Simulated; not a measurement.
# K2NaBP2: a short molecular-dynamics run

What does K2NaBP2 do over 40 steps of 2 fs under a Nosé-Hoover thermostat at 300 K? The cell is a database structure of 12 atoms, taken as it stands, without a relaxation.

Method: DFT PBE, plane waves, PAW, scalar-relativistic, no spin polarisation.

The cell holds 12 atoms (B2K4Na2P4): a = 5.046 Å, b = 6.819 Å, c = 10.761 Å, α = 95.30°, β = 76.44°, γ = 111.72°.

Coordinates:

```xyz
12
Lattice="0.0000 5.0465 0.0000 6.3352 -2.5232 0.0000 -0.0643 2.5232 -10.4613" Properties=species:S:1:pos:R:3 pbc="T T T"
B     0.0000    2.5232    0.0000
Na    2.8624    2.5232   -9.0633
Na    3.4084    2.5232   -1.3979
P     1.9258    2.5232   -3.9137
P     4.3450    2.5232   -6.5476
K     5.3619    0.0000   -8.5789
K     0.9089    5.0465   -1.8824
B     3.1354    2.5232   -5.2306
P     4.8105    0.0000   -0.9245
P     1.4603    5.0465   -9.5368
K     4.8068    0.0000   -4.2728
K     1.4640    5.0465   -6.1885
```

The structure above is the start of the run; the results belong to its end.

| quantity | value |
| --- | --- |
| length | 40 steps of 2 fs |
| temperature, first and last step | 300 and 104 K |
| temperature, second half | mean 102 K, from 84 to 140 K |
| potential energy, second half | +25 meV/atom from the start |
| largest change of the conserved energy | 0.07 meV/atom |
| mean square displacement, second half | Na 0.058, K 0.040, P 0.037, B 0.023 Å² |

What this shows: Against a set 300 K the second half averages 102 K with a spread of 15 K (in equilibrium 12 atoms would scatter by about 74 K, over a far longer run); 25 meV/atom has gone into potential energy, and a thermostat that acts over some 100 fs has not made it up in 80 fs. The conserved energy strays from its start by at most 0.07 meV/atom, 0.4 % of the mean kinetic energy, which is good for a step of 2 fs. The farthest move is 0.36 Å, against a mean nearest distance of 2.4 Å at the start: no atom has changed site so far. Settings off the usual here: scf.algorithm. 80 fs on 12 atoms is far too short and small for converged averages. The k-mesh is coarse.

Which input would start the first run of this session?

A: The one that was run. It is one of several that fit.

File input.yaml:

```yaml
crystal:
  lattice:
    - [-2.0e-07, 5.046497, -1.2e-07]
    - [6.3351791, -2.52324825, 6.0e-08]
    - [-0.0643231, 2.52324825, -10.46126006]
  atoms:
    - { symbol: B, position: [0.5, 0.0, 0.0] }
    - { symbol: Na, position: [0.29713, 0.46063, 0.86637] }
    - { symbol: Na, position: [0.70287, 0.53937, 0.13363] }
    - { symbol: P, position: [0.46684, 0.30779, 0.37411] }
    - { symbol: P, position: [0.53316, 0.69221, 0.62589] }
    - { symbol: K, position: [0.01732, 0.8547, 0.82006] }
    - { symbol: K, position: [0.98268, 0.1453, 0.17994] }
    - { symbol: B, position: [0.5, 0.5, 0.5] }
    - { symbol: P, position: [0.33593, 0.76023, 0.08837] }
    - { symbol: P, position: [0.66407, 0.23977, 0.91163] }
    - { symbol: K, position: [0.17723, 0.7629, 0.40844] }
    - { symbol: K, position: [0.82277, 0.2371, 0.59156] }
kpoints:
  mp_grid: { grid: [3, 3, 2] }
magnetization:
  spin_polarized: false
scf:
  occupations: { method: gaussian, width: 0.1 }
  algorithm: density_mixing
hamiltonian:
  pseudopotentials: { kind: paw }
  xc: pbe
basis:
  ecutwfc: 420
md:
  timestep: 2.0
  n_steps: 40
  ensemble: nvt_nose_hoover
  temperature: 300.0
  initial_velocities: maxwell_boltzmann
  seed: 760173
```

On the command line:

```console
$ dft run input.yaml --threads 2 --pin off --max-ram 2560MiB --backend cpu --events-out ev --progress --plain --runs-dir out
```

Run time: the run behind this (12 atoms in its input) needed 3.3 min of wall time on 2 threads of Arm Neoverse V1, with a peak memory of 0.65 GiB. The host was shared with other jobs. The program was a development build.
